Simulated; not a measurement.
# Ga2O3: Fe on a Ga site, part 3 of 4

Aim: make an Fe on a Ga site in a supercell of 40 atoms of Ga2O3, relax it, in the charges +1, 0, and find its formation energy, moment and surroundings.

DFT PBE, scalar-relativistic, plane waves, PAW.

**11. The output, continued: Fe on a Ga site (i) with H bound to a neighbouring O, charge +1, atoms relaxed at the host's cell**

The log, continued:

```text
[... 3 lines left out ...]
--- Relaxed structure (18 steps of the walk, 15 accepted, 0 SCFs on fresh bases) ---
  F+E_penalty+E_count = -74881.02848393 eV   max|allowed force component| = 1.100e-2 eV/Å
  atoms:
    - { symbol: Fe, position: [0.9268477227531349, 0.003515227531836751, 0.47765857357964325] }
    - { symbol: Ga, position: [0.02923499757385857, 0.7895616053345069, 0.1714688271619583] }
    - { symbol: Ga, position: [0.2868539546550417, 0.5364516536243142, 0.9185261687867716] }
    - { symbol: Ga, position: [0.5335012923031516, 0.278587798348026, 0.6666794497333351] }
    - { symbol: Ga, position: [0.4543714054940868, 0.7197804497301954, 0.32957339979037237] }
    - { symbol: Ga, position: [0.7098101009825682, 0.46128540750679153, 0.08313135036885724] }
    - { symbol: Ga, position: [0.9562962922220252, 0.20924400759958772, 0.8272546782339207] }
    - { symbol: Ga, position: [0.2392711476099273, 0.9706353172837057, 0.5822667795273906] }
    - { symbol: Ga, position: [0.5928181372441017, 0.0858389744904699, 0.08040817263507177] }
    - { symbol: Ga, position: [0.8487873323587498, 0.8180167985703409, 0.8475184170333483] }
    - { symbol: Ga, position: [0.09822886086576965, 0.5692833542412001, 0.5988348138602976] }
    - { symbol: Ga, position: [0.33341644982270824, 0.3466357335356251, 0.3299558607455265] }
    - { symbol: Ga, position: [0.6524791040375857, 0.659036147748358, 0.6643581306206634] }
    - { symbol: Ga, position: [0.8895751922196391, 0.42795640262718915, 0.4076763856741391] }
    - { symbol: Ga, position: [0.1447272085130068, 0.176029392945581, 0.1485894792389097] }
    - { symbol: Ga, position: [0.40100310697638286, 0.9118913868988718, 0.918480487052689] }
    - { symbol: O, position: [0.07264168489109168, 0.5894032162928736, 0.8253171028842252] }
    - { symbol: O, position: [0.31909001344757915, 0.3474470528404809, 0.5652681863789789] }
    - { symbol: O, position: [0.5498884960057215, 0.10582638404136435, 0.3144460401951935] }
    - { symbol: O, position: [0.8196967089494086, 0.8528124853122436, 0.06811400603024587] }
    - { symbol: O, position: [0.17239629904990583, 0.14768000715497448, 0.9234390073198835] }
    - { symbol: O, position: [0.4413511812852573, 0.8971710733614513, 0.6860858321645597] }
    - { symbol: O, position: [0.6663423121885077, 0.6550043994018144, 0.43207816668988447] }
    - { symbol: O, position: [0.9234747259505, 0.40568690982354444, 0.1788939936005443] }
    - { symbol: O, position: [0.8466118623536825, 0.8004046353714406, 0.6078806097921801] }
    - { symbol: O, position: [0.08112901974992154, 0.5680336496955033, 0.3485264348649765] }
    - { symbol: O, position: [0.3295746899352149, 0.3176063685213532, 0.09573866725222749] }
    - { symbol: O, position: [0.5879069511618235, 0.06314740023468701, 0.8474945170578394] }
    - { symbol: O, position: [0.4065375125716035, 0.9375963891992849, 0.14938094036380548] }
    - { symbol: O, position: [0.6593696227777606, 0.6797901137967264, 0.9058800299511712] }
    - { symbol: O, position: [0.9065970516376136, 0.430940446550821, 0.6508382222012452] }
    - { symbol: O, position: [0.1503517950596669, 0.18176543857155952, 0.4041382494496558] }
    - { symbol: O, position: [0.7449938398775552, 0.2561094388065396, 0.994236943771524] }
    - { symbol: O, position: [0.9979960320702951, 0.005837234486147924, 0.7269470903052487] }
    - { symbol: O, position: [0.2321224158294758, 0.774845173001423, 0.49330982044245897] }
    - { symbol: O, position: [0.492279045090985, 0.5106062863606697, 0.244709811110085] }
    - { symbol: O, position: [0.49625983113960204, 0.4904931591260883, 0.7506804660179256] }
    - { symbol: O, position: [0.7446044640444383, 0.244637729841997, 0.49651154146624005] }
    - { symbol: O, position: [-0.006556442941984625, 1.0018877194977298, 0.2510067146840901] }
    - { symbol: O, position: [0.24377062706870628, 0.7450362846313886, 0.004725025381679418] }
    - { symbol: H, position: [0.660345066173927, 0.11982919316129531, 0.34010950678124063] }
--- Löwdin populations: 41 sites ---
  site symbol       q [e]    m [muB]
     0     Fe     14.5000     3.8314
     1     Ga     11.9413     0.0050
     2     Ga     11.9414     0.0012
     3     Ga     11.9419     0.0052
     4     Ga     11.9419     0.0029
     5     Ga     11.9421     0.0002
     6     Ga     11.9436     0.0031
     7     Ga     12.0084    -0.0033
     8     Ga     11.9605    -0.0002
     9     Ga     11.9857     0.0016
    10     Ga     11.9864     0.0018
    11     Ga     11.9652     0.0034
    12     Ga     11.9571     0.0046
    13     Ga     11.9876     0.0030
    14     Ga     11.9845     0.0032
    15     Ga     11.9656    -0.0002
    16      O      6.6381     0.0123
    17      O      6.6361     0.0080
    18      O      6.6025     0.0035
    19      O      6.6379     0.0064
    20      O      6.6410     0.0103
    21      O      6.6252     0.0029
    22      O      6.6376     0.0123
    23      O      6.6380     0.0017
    24      O      6.6535     0.2707
    25      O      6.6163     0.0037
    26      O      6.6179     0.0035
    27      O      6.6205     0.0014
    28      O      6.6173     0.0050
    29      O      6.6204     0.0089
    30      O      6.6164     0.0136
    31      O      6.6492     0.0475
    32      O      6.6344     0.0035
    33      O      6.6575     0.0720
    34      O      6.6589     0.0721
    35      O      6.6368     0.0043
    36      O      6.6429     0.0052
    37      O      6.6744     0.2682
    38      O      6.6720     0.2675
    39      O      6.6410     0.0052
    40      H      0.6369    -0.0018
  spilling = 0.003167 (of n_electrons = 355.000000)
```

Wall time 8.5 min (8 threads of Arm Neoverse V2, shared host); peak memory 3.7 GiB.

Relaxation path:

```csv
step,energy from step 1 (eV/cell),largest force component (eV/Å)
1,0.0000,1.2887
2,-0.3279,0.6702
3,-0.5195,0.4090
4,-0.5371,0.0976
5,-0.5435,0.0567
6,-0.5448,0.0423
7,-0.5469,0.0409
8x,-0.5449,0.9103
9,-0.5522,0.0502
10,-0.5572,0.3145
11,-0.5689,0.2668
12,-0.5747,0.3815
13x,-0.5747,0.2143
14,-0.5747,0.3826
15x,-0.5747,0.2202
16,-0.5779,0.0980
17,-0.5783,0.0109
18,-0.5783,0.0110
```

Step 1 is the start. Step 18 solves the same geometry again. 3 steps were tried and not accepted (marked x).

The atom that moved most is H41, by 0.50 Å.

Total moment 5.00 μB. The largest moments inside atomic spheres (μB): Fe1 (3.53).

The maps below use the cell's axes, with the origin moved to put the defect at the centre.

Density in a lattice plane of the grid's cell (edges 7.64 and 8.52 Å, at 0.489 of the third edge), which holds Fe and O.

Values in e/Å³, 12 rows by 10 columns:
```
 0.63  1.27  2.04  0.22  0.08  0.10  0.08  0.09  0.29  1.07
 0.26  0.57  1.93  0.34  0.17  0.97  0.75  0.09  0.08  0.23
 0.39  0.09  0.15  0.10  0.15  3.20  5.67  0.36  0.13  0.35
 0.82  0.12  0.03  0.06  0.10  0.45  1.29  0.76  2.10  0.55
 0.18  0.06  0.02  0.09  0.68  1.87  0.23  0.76 23.68  0.56
 0.06  0.06  0.04  0.07  2.29 30.01  0.97  0.21  0.54  0.21
 0.07  0.44  0.27  0.07  0.20  2.05  0.43  0.10  0.11  0.06
 0.07  0.54  0.60  0.09  0.16  2.24  1.62  0.12  0.06  0.05
 0.27  0.17  0.23  0.06  0.11  2.77  5.00  0.32  0.17  0.53
 1.98  0.49  0.84  0.18  0.07  0.22  0.50  0.17  0.22  2.18
 0.76  0.37  1.36  0.45  0.16  0.06  0.06  0.09  0.13  0.46
 0.23  0.26  0.29  0.21  0.14  0.05  0.05  0.15  0.35  0.43
```
Columns run along the first of these edges and rows up along the second, over one cell in 10 and 12 even steps from the bottom left corner. Atoms in the plane (fractional): Fe at (0.49, 0.50), O at (0.56, 0.75), O at (0.56, 0.27).

ELF in the same plane.

Ten even steps from '0' (0.01) to '9' (0.86):
```
1378862000000001343211
1389896200122100122111
1279998301478731001111
1126886202798984100122
6301232002894597211367
9830000000599895222379
9851000000136862101258
6630000111221122000124
1000000114774111100121
0000000014897311111210
0476410012576200111100
1799852001122110000000
0599963004799851000000
0058852005985895100121
4112321003896696213687
9511111000379985114899
9721111110024531003899
8621112331000000001478
3211112442100001221123
1123211232000002453111
```
Columns run along the first of these edges and rows up along the second, over one cell in 22 and 20 even steps from the bottom left corner. Atoms in the plane (fractional): Fe at (0.49, 0.50), O at (0.56, 0.75), O at (0.56, 0.27).

Both are smooth fields of the valence electrons: close to the nuclei they are not physical.

Spin density (up less down) in a lattice plane of the grid's cell (edges 7.64 and 8.52 Å, at 0.489 of the third edge), which holds Fe and O.

Values in e/Å³, 12 rows by 10 columns:
```
0.00 0.00 0.00 0.00 0.00 0.00 0.00 0.00 0.00 0.00
0.00 0.00 0.00 0.00 0.00 0.01 0.02 0.00 0.00 0.00
0.00 0.00 0.00 0.00 0.00 0.05 0.04 0.00 0.00 0.00
0.00 0.00 0.00 0.00 0.01 0.00 0.02 0.00 0.00 0.00
0.00 0.00 0.00 0.01 0.25 0.55 0.04 0.00 0.00 0.00
0.00 0.00 0.00 0.01 0.71 8.57 0.35 0.00 0.00 0.00
0.00 0.00 0.00 0.00 0.07 0.49 0.12 0.00 0.00 0.00
0.00 0.00 0.00 0.00 0.00 0.07 0.06 0.00 0.00 0.00
0.00 0.00 0.00 0.00 0.00 0.13 0.17 0.01 0.00 0.00
0.00 0.00 0.00 0.00 0.00 0.01 0.02 0.01 0.00 0.00
0.00 0.00 0.00 0.00 0.00 0.00 0.00 0.00 0.00 0.00
0.00 0.00 0.00 0.00 0.00 0.00 0.00 0.00 0.00 0.00
```
Columns run along the first of these edges and rows up along the second, over one cell in 10 and 12 even steps from the bottom left corner. Atoms in the plane (fractional): Fe at (0.49, 0.50), O at (0.56, 0.75), O at (0.56, 0.27).

Outside the cores ELF peaks at 0.97 at H; 0.90 beside O, off the lines to its neighbours, 0.6 Å from O; 0.85 on the O–Ga line, 0.7 Å from O.

**12. Charge +1, second spin start**

From the relaxed positions the run starts again with a total moment of 1 μB; the lower of the two states is kept.

The input, input.yaml:

```yaml
crystal:
  lattice:
    - [-4.8247076673, -1.5417565218, -5.719186154]
    - [-6.2274305802, 4.6252695654, -0.0114918242]
    - [1.4027229129, 6.1670260872, -5.7076943298]
  atoms:
    - { symbol: Fe, position: [0.9268477228, 0.0035152275, 0.4776585736], spin: 1.0 }
    - { symbol: Ga, position: [0.0292349976, 0.7895616053, 0.1714688272] }
    - { symbol: Ga, position: [0.2868539547, 0.5364516536, 0.9185261688] }
    - { symbol: Ga, position: [0.5335012923, 0.2785877983, 0.6666794497] }
    - { symbol: Ga, position: [0.4543714055, 0.7197804497, 0.3295733998] }
    - { symbol: Ga, position: [0.709810101, 0.4612854075, 0.0831313504] }
    - { symbol: Ga, position: [0.9562962922, 0.2092440076, 0.8272546782] }
    - { symbol: Ga, position: [0.2392711476, 0.9706353173, 0.5822667795] }
    - { symbol: Ga, position: [0.5928181372, 0.0858389745, 0.0804081726] }
    - { symbol: Ga, position: [0.8487873324, 0.8180167986, 0.847518417] }
    - { symbol: Ga, position: [0.0982288609, 0.5692833542, 0.5988348139] }
    - { symbol: Ga, position: [0.3334164498, 0.3466357335, 0.3299558607] }
    - { symbol: Ga, position: [0.652479104, 0.6590361477, 0.6643581306] }
    - { symbol: Ga, position: [0.8895751922, 0.4279564026, 0.4076763857] }
    - { symbol: Ga, position: [0.1447272085, 0.1760293929, 0.1485894792] }
    - { symbol: Ga, position: [0.401003107, 0.9118913869, 0.9184804871] }
    - { symbol: O, position: [0.0726416849, 0.5894032163, 0.8253171029] }
    - { symbol: O, position: [0.3190900134, 0.3474470528, 0.5652681864] }
    - { symbol: O, position: [0.549888496, 0.105826384, 0.3144460402] }
    - { symbol: O, position: [0.8196967089, 0.8528124853, 0.068114006] }
    - { symbol: O, position: [0.172396299, 0.1476800072, 0.9234390073] }
    - { symbol: O, position: [0.4413511813, 0.8971710734, 0.6860858322] }
    - { symbol: O, position: [0.6663423122, 0.6550043994, 0.4320781667] }
    - { symbol: O, position: [0.923474726, 0.4056869098, 0.1788939936] }
    - { symbol: O, position: [0.8466118624, 0.8004046354, 0.6078806098] }
    - { symbol: O, position: [0.0811290197, 0.5680336497, 0.3485264349] }
    - { symbol: O, position: [0.3295746899, 0.3176063685, 0.0957386673] }
    - { symbol: O, position: [0.5879069512, 0.0631474002, 0.8474945171] }
    - { symbol: O, position: [0.4065375126, 0.9375963892, 0.1493809404] }
    - { symbol: O, position: [0.6593696228, 0.6797901138, 0.90588003] }
    - { symbol: O, position: [0.9065970516, 0.4309404466, 0.6508382222] }
    - { symbol: O, position: [0.1503517951, 0.1817654386, 0.4041382494] }
    - { symbol: O, position: [0.7449938399, 0.2561094388, 0.9942369438] }
    - { symbol: O, position: [0.9979960321, 0.0058372345, 0.7269470903] }
    - { symbol: O, position: [0.2321224158, 0.774845173, 0.4933098204] }
    - { symbol: O, position: [0.4922790451, 0.5106062864, 0.2447098111] }
    - { symbol: O, position: [0.4962598311, 0.4904931591, 0.750680466] }
    - { symbol: O, position: [0.744604464, 0.2446377298, 0.4965115415] }
    - { symbol: O, position: [-0.0065564429, 1.0018877195, 0.2510067147] }
    - { symbol: O, position: [0.2437706271, 0.7450362846, 0.0047250254] }
    - { symbol: H, position: [0.6603450662, 0.1198291932, 0.3401095068] }
  host:
    lattice:
      - [6.2274305802, -1.5417565218, 0.0114918242]
      - [6.2274305802, 1.5417565218, 0.0114918242]
      - [-1.4027229129, 0.0, 5.7076943298]
    atoms:
      - { symbol: Ga, position: [0.0899134346, 0.0899134346, 0.7947233195] }
      - { symbol: Ga, position: [0.9100865654, 0.9100865654, 0.2052766805] }
      - { symbol: Ga, position: [0.6585007291, 0.6585007291, 0.314197892] }
      - { symbol: Ga, position: [0.3414992709, 0.3414992709, 0.685802108] }
      - { symbol: O, position: [0.1634883765, 0.1634883765, 0.109206061] }
      - { symbol: O, position: [0.8365116235, 0.8365116235, 0.890793939] }
      - { symbol: O, position: [0.1737013133, 0.1737013133, 0.5643594343] }
      - { symbol: O, position: [0.8262986867, 0.8262986867, 0.4356405657] }
      - { symbol: O, position: [0.4960195695, 0.4960195695, 0.256681364] }
      - { symbol: O, position: [0.5039804305, 0.5039804305, 0.743318636] }
total_charge: 1
basis:
  ecutwfc: 420
  xc_grid: 2
kpoints:
  mp_grid: { grid: [2, 2, 2], shift: [0.5, 0.5, 0.5] }
hamiltonian:
  xc: pbe
scf:
  occupations: { method: gaussian, width: 0.01 }
output:
  forces: true
  stress: false
  eigenvalues: true
  populations: true
  charged_corrections:
    defect_position: [0.78520326, 0.03496987, 0.42007342]
    epsilon:
      - [11.4997, 0.0, -0.5629]
      - [0.0, 11.6472, 0.0]
      - [-0.5629, 0.0, 13.7962]
  write_density: true
  write_potential: true
  elf: true
  volumetric_format: npy
magnetization:
  spin_polarized: true
relax:
  adjacent_minimum: "off"
  f_tol: 0.025
  max_steps: 60
```

On the command line:

```
$ dft run input.yaml --threads 8 --pin off --max-ram 22528MiB --backend cpu --events-out ev --progress --plain --runs-dir out
```

Output, cut to the lines that bear on the results:

```text
Warning: RAYON_NUM_THREADS=8 ignored (pool sized by the plan → 8); use --threads N
[...]
[... 5 set-up lines as earlier in the session ...]
[...]
relax step   1: F+E_penalty+E_count = -74881.02848322 eV  Δ(F+E_penalty+E_count) = +0.000e0 eV  max|allowed force component| = 1.116e-2 eV/Å  Δτ_max = 0.0000 Å  (15 SCF iters, dr2 threshold 1.56e-5 eV, accepted)
[...]
relax step   2: F+E_penalty+E_count = -74881.02848392 eV  Δ(F+E_penalty+E_count) = -7.017e-7 eV  max|allowed force component| = 1.108e-2 eV/Å  Δτ_max = 0.0000 Å  (3 SCF iters, accepted)
SCF converged after 3 iterations
```

**13. The log goes on**

Output, continued, cut to the lines that bear on the results:

```text
Magnetization: 5.0000 μB (180.0000 up, 175.0000 down)
Absolute magnetization: 5.0528 μB (∫|ρ↑−ρ↓|, with the PAW one-centre terms)
Spin contamination: 0.0062 ħ² per cell (⟨S²⟩ above its minimum at these occupations)
[...]
Free energy (F): -74881.028484 eV
[...]
E sigma→0 (E₀):  -74881.028484 eV
Fermi energy:    8.780706 eV
[...]
--- Forces (eV/Å), atoms counted from 1 ---
  atom   1  Fe    -0.01108415    -0.00171058    -0.00467433
[...]
  F Makov-Payne    = -74880.807167  (F + E_corr1; no measured alignment; for a localised charge, not one spread in a band: unchecked)
  no potential alignment in this run, which stands beside a crystal: run the host's input off dft write-host-input, and read the two finished runs by dft place-levels (neither reads a slab, a wire or a sheet, whose cell leaves a vacuum)
--- Band table (eV; the first three rows and the last of 8) ---
[...]
```

(Continued in part 4 of 4.)
